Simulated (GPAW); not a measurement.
Crystal: CaCl2.

```
Ca Cl
1.0
     6.40524    0.00000    0.00000
     0.00000    6.40524    0.00000
     0.00000    0.00000    4.18433
Ca Cl
2 4
Direct
  0.00000 0.00000 0.00000
  0.50000 0.50000 0.50000
  0.19680 0.80320 0.50000
  0.30320 0.30320 0.00000
  0.80320 0.19680 0.50000
  0.69680 0.69680 0.00000
```

The cell comes from a database or a generator and needn't be the stable form of this composition.

```yaml
Program: GPAW 26.7.0
Task: relaxation of cell and atoms
Functional: PBEsol
Dispersion: D3(BJ)
Potentials_or_basis: PAW data sets generated in the run's folder for this functional
Cutoff: 600 eV
Basis: pw
k_mesh: 3 × 3 × 5
Occupations: fermi-dirac, width 0.05 eV
Spin: no spin polarisation
```

At the start: pressure -2.1 GPa; volume 28.61 Å³/atom.

How do energy, volume and symmetry change on relaxing?

Over 7 steps the energy falls by 10.4 meV/atom and the volume is 26.99 Å³/atom (-5.7 %); space group P4_2/mnm (No. 136, to 0.05 Å).

The path:
| step | energy change (eV) | largest force (eV/Å) | pressure (GPa) | volume (Å³) |
| --- | --- | --- | --- | --- |
| 1 | 0.0000 | 0.0446 | -2.07 | 171.67 |
| 2 | -0.0056 | 0.0383 | -1.99 | 171.22 |
| 3 | -0.0582 | 0.1135 | 0.07 | 161.75 |
| 4 | -0.0596 | 0.0918 | -0.10 | 162.40 |
| 5 | -0.0606 | 0.0693 | -0.17 | 162.60 |
| 6 | -0.0623 | 0.0158 | -0.18 | 162.44 |
| 7 | -0.0625 | 0.0046 | -0.08 | 161.96 |

Final structure:
```
Ca Cl
1.0
     6.28121    0.00000    0.00000
     0.00000    6.28121    0.00000
     0.00000    0.00000    4.10506
Ca Cl
2 4
Direct
  0.00000 0.00000 0.00000
  0.50000 0.50000 0.50000
  0.19730 0.80270 0.50000
  0.30270 0.30270 0.00000
  0.80270 0.19730 0.50000
  0.69730 0.69730 0.00000
```

Caveat: the real-space grid changes only in steps as the cell moves.

The PBEsol+D3(BJ) cell relaxation behind this (6 atoms in its input) took 4.4 min on one thread of Arm Neoverse V2. The host was shared, so the time is rough.
